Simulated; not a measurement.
A plane-wave DFT run (scalar-relativistic PAW potentials unless the input names others): input and command.

```yaml
crystal:
  lattice:
    - [-1.5967687378, 1.5803839085, 4.1255193707]
    - [1.5967687378, -1.5803839085, 4.1255193707]
    - [1.5967687378, 1.5803839085, -4.1255193707]
  atoms:
    - { symbol: I, position: [0.0, 0.0, 0.0] }
basis:
  ecutwfc: 420
kpoints:
  mp_grid: { grid: [16, 16, 16], kspacing: 0.3 }
hamiltonian:
  xc: pbe
scf:
  occupations: { method: gaussian, width: 0.1 }
  max_iter: 75
output:
  forces: true
  eigenvalues: true
  stress: true
```

```bash
dft run input.yaml --threads 1 --pin off --max-ram 1331MiB --backend cpu --events-out ev --progress --plain --runs-dir out
```

Q: What will the program do with this input?

A: The program refuses it, because of a mesh typed together with a spacing (kpoints.mp_grid.kspacing: not typed → 0.3). Without that key it is accepted.

Abridged log:
```
Error: invalid value for `kpoints.mp_grid.kspacing`: mutually exclusive with `grid` — set one or the other
```